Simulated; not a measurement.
**FeO (R-3m)**

Computed with an electronic-structure code (plane waves, PAW): r²SCAN+U, U_eff = 3.0 eV (Dudarev form) on Fe d, fully localised double counting, collinear spin, scalar-relativistic, 500 eV, PAW set soft_2 (made for PBE), 8×8×8 mesh, Gaussian smearing of 0.05 eV.

```yaml
crystal:
  lattice:
    - [1.51768, 0.87623, 2.51579]
    - [-1.51768, 0.87623, 2.51579]
    - [0.00000, -1.75247, 2.51579]
  atoms:
    - { symbol: Fe, position: [0.00000, 0.00000, 0.00000] }
    - { symbol: O, position: [0.50000, 0.50000, 0.50000] }
```

The structure is that of a measured cell (COD), unrelaxed.

Cell and atoms stay fixed. Atoms count from 1 in the text and from 0 in parts of the program's output.

Two runs on this cell converged from different starts. The ends of their outputs, energies left out (λ are the eigenvalues of a shell's occupation matrix):

Run A:

```
Magnetization: 4.0000 μB (13.0000 up, 9.0000 down)
Absolute magnetization: 4.0125 μB (∫|ρ↑−ρ↓|, with the PAW one-centre terms)
Per-site moments (μB) at R_I (Å): [(3.52591, 0.88984), (0.21087, 0.88984)]
Fermi energy:    14.255411 eV
--- Stress (GPa, compression-positive) ---
        8.226691       0.000000       0.000000
        0.000000       8.226691       0.000000
        0.000000       0.000000      -2.683706
  P = ⅓ Tr σ = 4.5899 GPa (45.899 kbar)
--- Löwdin populations: 2 sites ---
  site symbol       q [e]    m [muB]
     0     Fe     14.7511     3.7193
     1      O      7.1279     0.2781
--- Occupation matrices: 1 shell (run DFT+U table (all-electron-ortho-atomic); ε = 2.94e-3) ---
  Fe0 d_3D up     Tr n = 4.9889  λ = 0.996 0.996 0.998 1.000 1.000
  Fe0 d_3D dn     Tr n = 1.2627  λ = 0.046 0.046 0.103 0.103 0.964
```

Run B:

```
Magnetization: 4.0000 μB (13.0000 up, 9.0000 down)
Absolute magnetization: 4.0093 μB (∫|ρ↑−ρ↓|, with the PAW one-centre terms)
Per-site moments (μB) at R_I (Å): [(3.52430, 0.88984), (0.21022, 0.88984)]
Fermi energy:    14.255617 eV
--- Stress (GPa, compression-positive) ---
        0.997984      -2.653751      -1.222230
       -2.654352       7.697678       0.427380
       -1.222375       0.427613       5.869068
  P = ⅓ Tr σ = 4.8549 GPa (48.549 kbar)
--- Löwdin populations: 2 sites ---
  site symbol       q [e]    m [muB]
     0     Fe     14.7502     3.7200
     1      O      7.1291     0.2771
--- Occupation matrices: 1 shell (run DFT+U table (all-electron-ortho-atomic); ε = 4.81e-3) ---
  Fe0 d_3D up     Tr n = 4.9890  λ = 0.996 0.996 0.998 1.000 1.000
  Fe0 d_3D dn     Tr n = 1.2622  λ = 0.042 0.046 0.099 0.107 0.968
```

Q: Which run lies higher in energy, by how much, and why?

A: Run A, by 7.6 meV/atom. Run A has 6 d electrons in filled orbitals, 4 of them unpaired, the high-spin filling, a gap of 1.12 eV and a whole-number cell moment of 4 μB, as a collinear insulator must have; run B has 6 d electrons in filled orbitals, 4 of them unpaired, the high-spin filling, a gap of 1.13 eV and a whole-number cell moment of 4 μB, as a collinear insulator must have. Run A kept 12 symmetry operations, run B 2. Both fill the same number of orbitals in each spin, so they differ in which orbitals are filled. With J = 0 the Hubbard energy is (U/2) Σ λ(1 − λ), a penalty on fractional natural occupations. The sums Σ λ(1 − λ) over the cell's shells are 0.31 for run B and 0.32 for run A, which at U/2 = 1.50 eV give 0.47 and 0.48 eV per cell. The two differ by 0.01 eV, within U times the program's tolerance on the occupations (0.005), so the energy difference isn't parted into terms.

With one Fe ion in the cell, Fe moments can't oppose each other.

In the lower state the fixed cell carries a pressure of 4.9 GPa; relaxing would change energies and could change the order of close states. The stress is very uneven, from 0 to 9 GPa along its principal axes; up to 8.9 GPa of it breaks the symmetry of the lattice, so that part comes from the lower symmetry of this electronic state.

Run A started from: random orbitals: single harmonics, high spin, moments Fe1 4.00 μB, occupations held for 12 iterations. Run B started from: random orbitals: random mixtures, one electron more, moments Fe1 3.00 μB, occupations held for 12 iterations. At this level the cell was started in 11 ways. Run B holds the lowest state found for this cell, which doesn't make it the ground state. The value of U was drawn from a range and not derived for this compound; another value can change gaps, moments and the order of states. Gaps are Kohn–Sham gaps over the k-mesh alone and may be smaller between its points.

Cost: 11 timed runs behind this (inputs of 2 atoms) needed 5.4 s to 2.5 min of wall time each (median 39 s), on 2 threads of Arm Neoverse V2. Launch command: `dft run input.yaml --threads 2 --pin off --max-ram 3072MiB --backend cpu --events-out ev --progress --plain --runs-dir out`. The hosts were shared with other jobs. The program was a development build.
